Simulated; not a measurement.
Single points with PBE, PAW, spin-restricted, at the geometries given.

Task: Which of them gave these results: gap on the mesh 1.02 eV, pressure 0.0 GPa, largest force 0.49 eV/Å, largest positive Bader charge +0.83 e?
A.
Cs2PtBr6 (420 eV, 4×4×4 mesh on the cell that ran, as a rule the primitive one, fermi-dirac 0.1 eV)
```
Cs Br Pt
1.0
     0.00000    5.33346    5.33346
     5.33346    0.00000    5.33346
     5.33346    5.33346    0.00000
Cs Br Pt
2 6 1
Cartesian
  2.6667 2.6667 2.6667
  8.0002 8.0002 8.0002
  5.3335 5.3335 2.5515
  5.3335 5.3335 8.1154
  2.5515 5.3335 5.3335
  8.1154 5.3335 5.3335
  5.3335 2.5515 5.3335
  5.3335 8.1154 5.3335
  0.0000 0.0000 0.0000
```
B.
HfBrN (420 eV, 6×7×3 mesh on the cell that ran, as a rule the primitive one, methfessel-paxton 0.0217 eV)
```cif
data_structure
_symmetry_space_group_name_H-M 'Pmmn:1'
_symmetry_Int_Tables_number 59
_cell_length_a 3.6063
_cell_length_b 4.1690
_cell_length_c 8.7542
_cell_angle_alpha 90.000
_cell_angle_beta 90.000
_cell_angle_gamma 90.000
_cell_volume 131.62
loop_
_atom_site_label
_atom_site_type_symbol
_atom_site_symmetry_multiplicity
_atom_site_Wyckoff_symbol
_atom_site_fract_x
_atom_site_fract_y
_atom_site_fract_z
_atom_site_occupancy
Br1 Br 2 a 0.50000 0.50000 0.33930 1
N1 N 2 a 0.50000 0.50000 0.95900 1
Hf1 Hf 2 b 0.00000 0.50000 0.10000 1
```
C.
TiClO (420 eV, 9×10×4 mesh on the cell that ran, as a rule the primitive one, fermi-dirac 0.1 eV)
```cif
data_structure
_symmetry_space_group_name_H-M 'Pmmn:1'
_symmetry_Int_Tables_number 59
_cell_length_a 3.3598
_cell_length_b 3.7846
_cell_length_c 8.0420
_cell_angle_alpha 90.000
_cell_angle_beta 90.000
_cell_angle_gamma 90.000
_cell_volume 102.26
loop_
_atom_site_label
_atom_site_type_symbol
_atom_site_symmetry_multiplicity
_atom_site_Wyckoff_symbol
_atom_site_fract_x
_atom_site_fract_y
_atom_site_fract_z
_atom_site_occupancy
O1 O 2 a 0.00000 0.00000 0.94460 1
Cl1 Cl 2 a 0.50000 0.50000 0.66804 1
Ti1 Ti 2 b 0.00000 0.50000 0.88068 1
```

Result: A. The others gave HfBrN: gap 2.08 eV, -2.3 GPa; TiClO: no gap, 0.3 GPa.

Origins: HfBrN, a database entry at a rescaled volume; TiClO, a database entry at a rescaled volume; Cs2PtBr6, a known structure type with other elements, at an estimated volume. Caveats for one or more cells: many states at the Fermi level without spin polarisation, so a magnetic state may lie lower; correlation that this level lacks may open a gap in such a compound; no spin-orbit coupling, which can shift this gap by tenths of an eV.

Cost: 3 timed runs behind this (inputs of 6 to 9 atoms) took 62 to 74 s of wall time each, on one thread of Arm Neoverse V2 (where recorded). Launch command: `dft run input.yaml --threads 1 --pin off --max-ram 2560MiB --backend cpu --events-out ev --progress --plain --runs-dir out`. Some hosts were shared, and the program was a development build.
